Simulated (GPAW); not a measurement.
Runs of GPAW 26.7.0 on Au. It takes space group Fm-3m (No. 225, cubic). Conventional cell: a = 4.070 Å, b = 4.070 Å, c = 4.070 Å, α = 90.00°, β = 90.00°, γ = 90.00°. Au (site symmetry m-3m) is surrounded by 12 Au at 2.88 Å. 

| task | level | potentials or basis | spin | cell | k mesh | cutoff (eV) | smearing | maxiter | band path | band points | optimizer | fmax | grid spacing | gap on the mesh (eV) | pressure (GPa) |
| --- | --- | --- | --- | --- | --- | --- | --- | --- | --- | --- | --- | --- | --- | --- | --- |
| band structure | revPBE | the program's PAW data sets (release 1.2.1) made for this functional, pw | off | as given | 11 × 11 × 11 | 600 | fermi-dirac 0.05 eV | 150 | GXWKGLUWLK,UX | 100 | - | - | - | - | (b) |
| band structure | LDA | the program's PAW data sets (release 1.2.1) made for this functional, pw | off | as given | 11 × 11 × 11 | 600 | fermi-dirac 0.05 eV | 150 | GXWKGLUWLK,UX | 60 | - | - | - | - | 0.3 |
| relaxation of cell and atoms | PBE | GPAW PAW data sets (gpaw-data 1.2.1), pw | off | relaxed | 11 × 11 × 11 | 600 | fermi-dirac 0.05 eV | 150 | - | - | LBFGS | 0.05 eV/Å | - | none | 0.3 |
| band structure | PBEsol | PAW data sets generated in the run's folder for this functional, pw | SOC, no magnetisation | as given | 8 × 8 × 8 | 600 | fermi-dirac 0.05 eV | 150 | GXWKGLUWLK,UX | 100 | - | - | - | - | (a) |
| single point | PBE | GPAW PAW data sets (gpaw-data 1.2.1), pw | off | as given | 9 × 9 × 9 | 450 | fermi-dirac 0.05 eV | 80 | - | - | - | - | - | none | 12.4 |
| single point | PBE | GPAW PAW data sets (gpaw-data 1.2.1), pw | off | as given | 11 × 11 × 11 | 600 | gaussian 0.011 eV | 150 | - | - | - | - | - | none | 13.4 |
| band structure | PBE | GPAW PAW data sets (gpaw-data 1.2.1), pw | off | as given | 11 × 11 × 11 | 600 | fermi-dirac 0.05 eV | 150 | GXWKGLUWLK,UX | 100 | - | - | - | - | 13.3 |

Estimate the missing entries.

(a) 5.7; (b) 16.1.

Caveats: with this Au data set, volumes or pressures lay over 1.5 % or 2 GPa off other programs in two to four cells of ten; spin-orbit coupling is left out, which moves the levels of the heavy elements (some runs); so large a pressure means that the cell lies far from this level's equilibrium, or that cutoff or potentials fall short (some runs); the real-space grid changes only in steps as the cell moves (some runs); spin-orbit coupling was added after a scalar SCF, so levels and gaps hold it while energy, forces, pressure and moments don't (some runs); this program's spin-orbit splittings come out too wide for heavy elements (some runs); the cutoff is short for stress and forces, so pressures can be off by a GPa or more (some runs).

A k mesh can miss the band edges, and rows without SOC leave out spin-orbit coupling on Au.

A gap of «none» marks a metal or a gap under the smearing width.

Wall-clock times: PBE single point (2 runs), 4.6 to 11 s each; LDA band structure, 18 s; revPBE band structure, 23 s; PBE band structure, 23 s; PBEsol band structure, 23 s; PBE cell relaxation, 32 s. They ran on one thread of Arm Neoverse V1. Each time covers all that its run computed. The hosts were shared with other jobs, which can slow a run.
